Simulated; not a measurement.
# AlGaN₂: a line through an energy map

The task here is to estimate one member of a computed series from the others.

Method: DFT PBEsol, scalar-relativistic, plane waves, PAW.

9 further runs of the same task are left out: 9 set aside as unsound or not needed.

**The structure to begin with**

Symmetry: P-4m2, No. 115, tetragonal system. The conventional cell has a = 3.143 Å, b = 3.143 Å, c = 4.423 Å, α = 90.00°, β = 90.00°, γ = 90.00°. Al (site symmetry -4m2) has 4 N at 1.90 Å as nearest neighbours. Around Ga (site symmetry -4m2) lie 4 N at 1.95 Å. N (site symmetry 2mm) has 2 Al at 1.90 Å and 2 Ga at 1.95 Å as nearest neighbours.

As a file:

```
CELL_PARAMETERS angstrom
3.14265 0.00000 0.00000
0.00000 3.14265 0.00000
0.00000 0.00000 4.42291
ATOMIC_POSITIONS crystal
Al 0.50000 0.50000 0.50000
Ga 0.00000 0.00000 0.00000
N 0.50000 0.00000 0.73965
N 0.00000 0.50000 0.26035
```

It goes back to an entry of the Materials Project, which need not be the stable form.

This cell was relaxed beforehand with the same method: volume 10.92 Å³/atom, gap on the mesh 2.78 eV.

**The scan**

The energy is mapped over a normal mode and a strain (zone-centre modes of the cell shown) (x along [1 0 0], y along [0 1 0], z along [0 0 1] of the conventional cell).

- amplitude of mode 4 (252 cm⁻¹), largest displacement in the unstrained cell: 11 values from −0.149 to 0.149 Å
- strain +e along z and -e/2 along x and y: 7 values from −7.00 to 7.00 %

Nothing else is relaxed (the pattern is fixed in fractional coordinates). Energies count from the relaxed high-symmetry cell. Points are written as (first, second).

The modes come from a phonon run on the reference cell, made beforehand.

Displacement patterns for an amplitude of 1 (Å):

```tsv
atom	x1	y1	z1
Al1	1.000	0.000	0.000
Ga2	-0.540	0.000	0.000
N3	-0.100	0.000	0.000
N4	0.863	0.000	0.000
```

The first run:

input.yaml

```yaml
crystal:
  lattice:
    - [3.2160343142, 0.0, 0.0]
    - [0.0, 3.2160343142, 0.0]
    - [0.0, 0.0, 4.2163645955]
  atoms:
    - { symbol: Al, position: [0.490517567, 0.5, 0.5] }
    - { symbol: Ga, position: [0.0051219639, 0.0, 0.0] }
    - { symbol: "N", position: [0.5009502521, 0.0, 0.7396491362] }
    - { symbol: "N", position: [-0.0081800697, 0.5, 0.2603508638] }
basis:
  ecutwfc: 520.0
kpoints:
  mp_grid: { grid: [8, 8, 6] }
hamiltonian:
  xc: pbesol
scf:
  occupations: { method: gaussian, width: 0.05 }
output:
  forces: true
  stress: true
  eigenvalues: true
```

Run with:

```
$ dft run input.yaml --threads 1 --pin off --max-ram 2048MiB --backend cpu --events-out ev --progress --plain --runs-dir out
```

Steps of the session up to this table: The run at (−0.030 Å, −4.67 %); Grid point (−0.030 Å, −2.33 %); The run at (−0.030 Å, 0.00 %); Point (−0.030 Å, 2.33 %); Point (−0.030 Å, 4.67 %); Point (−0.030 Å, 7.00 %).

One table of the session follows, with a row left open; its other results are not shown here.

```
strain +e along z and -e/2 along x and y (%)  energy (meV)  slope (meV per %)  pressure (GPa)  band gap on the k-mesh (eV)  largest force on an atom (eV/Å)
                                       −7.00           115                −29           −0.34                         2.72                            0.302
                                       −4.67            58                −21           −0.19                         2.81                            0.289
                                       −2.33            20                −11           −0.08                         2.81                            0.275
                                        0.00             6                  0           −0.01                         2.77                            0.262
                                        2.33            20                 13            0.03                         2.72                            0.248
                                        4.67             ?                  ?               ?                            ?                                ?
                                        7.00           149                 44            0.12                         2.57                            0.220
```

Q: Estimate the row for strain +e along z and -e/2 along x and y (%) = 4.67 from the others.

Worked estimate for «energy (meV)». A straight line through the neighbours (2.33, 20) and (7.00, 149) gives 20 + (149 − 20) × (4.67 − 2.33) / (7.00 − 2.33) = 85; a parabola fitted to 3 rows on both sides gives 68.

The run gave: energy (meV): 66; slope (meV per %): 27; pressure (GPa): 0.07; band gap on the k-mesh (eV): 2.65; largest force on an atom (eV/Å): 0.234. In «energy (meV)» the line misses by +19 and the parabola by +2.

Energies count from the relaxed high-symmetry cell. Rows without a step come from runs not printed here or follow by symmetry. Slopes come from the forces (and the stress, where the cell changes), not from differences of energies.

In words: Along the line the energy is lowest at 0.00 %, 6 meV from the zero.

Timing: 8 timed runs behind this (inputs of 4 atoms) took 8.9 s to 6.3 min of wall time each (median 9.2 s), on one thread of Arm Neoverse V2. Among them: PBEsol single point (6 runs), 8.9 to 12 s each; PBEsol cell relaxation, 21 s. The times give a sense of scale, and aren't a controlled comparison. The hosts were shared, so the times are rough. The program was a development build.
